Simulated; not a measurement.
HfSiSe: strain energy, fitted

HfSiSe, P4/nmm, a = 3.573 Å, c = 8.274 Å. The structure is a COD entry; whether it is the stable form wasn't checked. The program: PBEsol, PAW, 420 eV, Γ-centred 10×10×4 mesh on 6 atoms, Gaussian smearing 0.10 eV; no spin polarisation. Series: shear of c along a, cell held, atoms relaxed; x is the strain in per cent (engineering shear). y is the free energy over the unstrained cell, V0 = 17.602 Å³/atom. Symmetry makes y even in x.

```
x (%) y (meV/atom)
  0.0          0.00
  2.0          2.17
  4.0          8.66
  6.0         19.44
  8.0         34.47
 12.0             ?
```

**Question.** Fit y = c2 x² + c4 x⁴ to the other rows, turn c2 into a modulus, and predict the missing energy.

**Answer.** Least squares on the rows shown. y = 0.54197 x² − 5.2824×10⁻⁵ x⁴. In eV per unit strain² c2 is 5.420; this is the shear stiffness (E = ½ C V0 γ²): 2 × 5.420 × 160.2 / (17.602) = 99 GPa. At x = 12.0 the fit asked for gives 76.95 meV/atom. The run gave 76.85 meV/atom, so the fit is 0.10 meV/atom too high, a small miss on the scale of the series. The form still works here, 50 % of the fitted range beyond its end.

Spin–orbit coupling is left out, which can shift energies with elements as heavy as these.

Wall-clock times with 6 atoms in the input, where recorded: PBEsol single point, 23 s on one thread of Arm Neoverse V2; PBEsol relaxation (5 runs), 91 s to 2.2 min each on one thread of Intel Xeon 6975P-C (Granite Rapids). This isn't a like-for-like benchmark. The hosts were shared, and the program was a development build.
